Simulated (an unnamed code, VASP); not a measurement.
Two plane-wave programs on BaO2

The input INCAR:

```
SYSTEM = BaO2
ALGO     = Fast           ! electronic algorithm
EDIFF    = 1E-6           ! SCF threshold, eV
ENCUT    = 520            ! plane-wave cutoff, eV
GGA      = PE             ! functional
ISIF     = 2              ! what is computed and relaxed
ISMEAR   = 0              ! smearing method
LASPH    = .True.         ! aspherical terms in the spheres
LCHARG   = .False.        ! write CHGCAR
LREAL    = .False.        ! projectors in reciprocal space
LWAVE    = .False.        ! write WAVECAR
NBANDS   = 18             ! bands
NELM     = 100            ! most SCF steps
PREC     = Accurate       ! precision mode
SIGMA    = 0.02           ! smearing width, eV
```

File KPOINTS:

```
k-points
0
Gamma
  10 10 10
  0 0 0
```

POSCAR

```
BaO2
1.0
   -1.8285505920      1.8285505920      3.5655097070
    1.8285505920     -1.8285505920      3.5655097070
    1.8285505920      1.8285505920     -3.5655097070
Ba O
1 2
Direct
    0.0000000000      0.0000000000      0.0000000000
    0.3635982783      0.3635982783      0.0000000000
    0.6364017217      0.6364017217      0.0000000000
```

Input for the unnamed code:

```yaml
crystal:
  lattice:
    - [-1.828550592, 1.828550592, 3.565509707]
    - [1.828550592, -1.828550592, 3.565509707]
    - [1.828550592, 1.828550592, -3.565509707]
  atoms:
    - { symbol: Ba, position: [0.0, 0.0, 0.0] }
    - { symbol: O, position: [0.3635982783, 0.3635982783, 0.0] }
    - { symbol: O, position: [0.6364017217, 0.6364017217, 0.0] }
basis:
  ecutwfc: 420
kpoints:
  mp_grid: { grid: [10, 10, 10] }
hamiltonian:
  xc: pbe
scf:
  occupations: { method: gaussian, width: 0.02 }
output:
  forces: true
  stress: true
  eigenvalues: true
```

Alike in both runs: task single point; functional PBE; k mesh 10 × 10 × 10; occupations gaussian, width 0.02 eV; no spin polarisation.

```csv
,VASP,unnamed code
version,VASP 6.6.1,unnamed code
potentials or method,"VASP PAW PBE potentials, release 64 (Ba_sv, O)","scalar-relativistic, plane waves, PAW"
plane-wave cutoff (eV),520,420
valence electrons in the cell,22,22
```

VASP gave:

* gap on the k mesh at the Fermi level (eV): 0.42
* least direct gap on the mesh (eV): 0.70
* pressure (GPa): 3.7
* largest component of the traceless stress (GPa): 16.45
* rms of the force components (eV/Å): 1.685

Q: Which values does the unnamed code return?

A: gap on the k mesh at the Fermi level (eV): 0.43; least direct gap on the mesh (eV): 0.72; pressure (GPa): 1.5; largest component of the traceless stress (GPa): 16.86; rms of the force components (eV/Å): 1.689.

Atom by atom the forces differ by 0.004 eV/Å (rms over components).

Caveats: spin-orbit coupling is left out, which moves the levels of the heavy elements; forces of over 1 eV/Å show positions far from the minimum, so gaps and moduli don't describe the material at rest. A k mesh can miss the band edges.

Cost of the runs:

- unnamed code: 2.2 s of wall time on 1 thread (processor not recorded), started by `dft run input.yaml --threads 1 --pin off --max-ram 1331MiB --backend cpu --events-out ev --progress --plain --runs-dir out`.

Each run was timed once on a shared host, so it is rough. A time includes anything else that the run computed. The unnamed code was a development build. These times show the scale of the cost.
